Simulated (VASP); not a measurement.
# CdTe (F-43m) in VASP: further runs, part 2 of 2

VASP 6.6.1. The steps go on from the part before.

## 5. Single point, PBE

INCAR

```
SYSTEM = CdTe
PREC = Accurate
ENCUT = 200
EDIFF = 1E-7
ISMEAR = 0
SIGMA = 0.02
LREAL = .False.
LASPH = .True.
NELM = 60
ALGO = Normal
ISIF = 2
LWAVE = .False.
LCHARG = .False.
GGA = PE
```

KPOINTS

```
regular mesh
0
Gamma
  6 6 6
  0 0 0
```

POSCAR

```
CdTe
1.0
    0.0000000000      3.2050000000      3.2050000000
    3.2050000000      0.0000000000      3.2050000000
    3.2050000000      3.2050000000      0.0000000000
Cd Te
1 1
Direct
    0.0000000000      0.0000000000      0.0000000000
    0.2500000000      0.2500000000      0.2500000000
```

Potentials or basis: VASP PAW PBE potentials, release 64 (Cd, Te).

Launch:

```bash
$ cat potpaw_PBE.64/Cd/POTCAR potpaw_PBE.64/Te/POTCAR > POTCAR
$ mpirun -np 1 vasp_std > vasp.out
```

OUTCAR:

```text
SYSTEM = CdTe
   PREC = Accurate
   ENCUT = 200
   EDIFF = 1E-7
   ISMEAR = 0
   LREAL = .False.
   LASPH = .True.
   NELM = 60
   ISIF = 2
   GGA = PE

 ion  position               nearest neighbor table
   1  0.000  0.000  0.000-   2 2.78   2 2.78   2 2.78   2 2.78
   2  0.250  0.250  0.250-   1 2.78   1 2.78   1 2.78   1 2.78

  LATTYP: Found a face centered cubic cell.
 ALAT       =     6.4100000000

  Lattice vectors:

 A1 = (   0.0000000000,   3.2050000000,   3.2050000000)
 A2 = (   3.2050000000,   0.0000000000,   3.2050000000)
 A3 = (   3.2050000000,   3.2050000000,   0.0000000000)

Analysis of symmetry for initial positions (statically):
=====================================================================
 Subroutine PRICEL returns:
 Original cell was already a primitive cell.

 Routine SETGRP: Setting up the symmetry group for a
 face centered cubic supercell.

 Subroutine GETGRP returns: Found 24 space group operations
 (whereof 24 operations were pure point group operations)
 out of a pool of 48 trial point group operations.

The static configuration has the point symmetry T_d .

[... 166 lines left out ...]
      5      -5.9257      2.00000
      6      -5.9257      2.00000
      7       2.6593      2.00000
      8       2.6593      2.00000
      9       2.6593      2.00000
     10       3.5006      0.00000
     11       7.2333      0.00000
     12       7.2333      0.00000
     13       7.2333      0.00000
[... 226 lines left out ...]
  band No.  band energies     occupation
      1      -8.2307      2.00000
      2      -6.0979      2.00000
      3      -6.0820      2.00000
      4      -6.0034      2.00000
      5      -5.9204      2.00000
      6      -5.2503      2.00000
      7      -1.7375      2.00000
      8       0.3046      2.00000
      9       0.4025      2.00000
     10       6.3969      0.00000
     11       6.4228      0.00000
     12       9.4216      0.00000
     13       9.6836      0.00000

------------------------ aborting loop because EDIFF is reached ----------------------------------------

  FORCE on cell =-STRESS in cart. coord.  units (eV):
  Direction    XX          YY          ZZ          XY          YZ          ZX
  --------------------------------------------------------------------------------------
  -------------------------------------------------------------------------------------
  Total      -13.7054067    -13.7054067    -13.7054067      0.0000000      0.0000000      0.0000000
  in kB     -333.4942980   -333.4942980   -333.4942980      0.0000000      0.0000000      0.0000000
  external PRESSURE =    -333.4942980 kB  Pullay stress =       0.0000000 kB

 VOLUME and BASIS-vectors are now :
 -----------------------------------------------------------------------------
  energy-cutoff  :      200.00
  volume of cell :       65.84
      direct lattice vectors                 reciprocal lattice vectors
     0.000000000  3.205000000  3.205000000    -0.156006240  0.156006240  0.156006240
     3.205000000  0.000000000  3.205000000     0.156006240 -0.156006240  0.156006240
     3.205000000  3.205000000  0.000000000     0.156006240  0.156006240 -0.156006240

 POSITION                                       TOTAL-FORCE (eV/Angst)
 -----------------------------------------------------------------------------------
      0.00000      0.00000      0.00000         0.000000     -0.000000      0.000000
      1.60250      1.60250      1.60250        -0.000000      0.000000     -0.000000
 -----------------------------------------------------------------------------------
    total drift:                               -0.000004     -0.000004     -0.000005

  FREE ENERGIE OF THE ION-ELECTRON SYSTEM (eV)
  ---------------------------------------------------
  free  energy   TOTEN  =        -4.0337894983 eV

  energy  without entropy=       -4.0337894983  energy(sigma->0) =       -4.03378950
```

stdout:

```text
POSCAR found type information on POSCAR CdTe
 POSCAR found :  2 types and       2 ions
 scaLAPACK will be used
 LDA part: xc-table for (Slater+PW92), standard interpolation
 POSCAR, INCAR and KPOINTS ok, starting setup
 FFT: planning ... GRIDC
 FFT: planning ... GRID_SOFT
 FFT: planning ... GRID
 WAVECAR not read
 entering main loop
```

Run time: 3 s. Hardware: 1 thread of Intel Xeon 6975P-C (Granite Rapids), shared host; peak memory 0.13 GiB.

The run converged, but a check on its numbers failed (symmetry, net force, bounds or a known fault of this set-up), so they aren't taken as properties of the crystal.

Caveat: the cutoff lies under the usual one of these potentials, so the numbers hold a large basis-set error; the pressure on the cell as given is tens of GPa; spin-orbit coupling is left out, which moves the levels of the heavy elements.

## 6. Single point, PBE

INCAR, as its differences from that of step 5:

```diff
@@ -2,3 +2,3 @@
 PREC = Accurate
-ENCUT = 200
+ENCUT = 250
 EDIFF = 1E-7
```

KPOINTS is that of step 5.

POSCAR is that of step 5.

Potentials or basis: VASP PAW PBE potentials, release 64 (Cd, Te).

Launch:

```bash
$ cat potpaw_PBE.64/Cd/POTCAR potpaw_PBE.64/Te/POTCAR > POTCAR
$ mpirun -np 1 vasp_std > vasp.out
```

It took 3.3 s on 1 thread of Intel Xeon 6975P-C (Granite Rapids), shared host; peak memory 0.13 GiB.

The run converged, but a check on its numbers failed (symmetry, net force, bounds or a known fault of this set-up), so they aren't taken as properties of the crystal.

Caveat: the cutoff lies under the usual one of these potentials, so the numbers hold a large basis-set error; spin-orbit coupling is left out, which moves the levels of the heavy elements.

## 7. Overview

| k mesh | gap on the mesh (eV) | pressure (GPa) |
| --- | --- | --- |
| 8 × 8 × 8 | 0.87 | 4.4 |
| 10 × 10 × 10 | 0.87 | 4.4 |
| 12 × 12 × 12 | 0.87 | 4.4 |

Alike in all rows: task single point; level PBE; potentials or basis VASP PAW PBE potentials, release 64 (Cd, Te); no spin polarisation; cell as given; cutoff (eV) 520; smearing gaussian 0.02 eV.

On the cell as given the gap runs from 0.87 eV (PBE) to 0.87 eV (PBE); the meshes differ, which moves gaps too.

Caveats: spin-orbit coupling is left out, which moves the levels of the heavy elements.

Total energies depend on the potentials used, so only differences within one code and one set of settings carry meaning.

## 8. How close it comes

Step 2. Measured gap of CdTe: 1.607 eV (0 K; a printed reference work, data compilation). This calculation gives 0.87 eV (-0.73 eV). Spin-orbit coupling on Cd, Te is left out. The value is that of PBE, without temperature or zero-point motion. Semilocal functionals fall short of measured gaps as a rule.

Step 3. Against the measured gap of CdTe, 1.607 eV (0 K; a printed reference work, data compilation), the calculated 0.87 eV is off by -0.73 eV. Spin-orbit coupling on Cd, Te is left out. The value is that of PBE, without temperature or zero-point motion. Semilocal functionals fall short of measured gaps as a rule.

Step 4. Against the measured gap of CdTe, 1.607 eV (0 K; a printed reference work, data compilation), the calculated 0.87 eV is off by -0.73 eV. Spin-orbit coupling on Cd, Te is left out. The value is that of PBE, without temperature or zero-point motion. Semilocal functionals fall short of measured gaps as a rule.
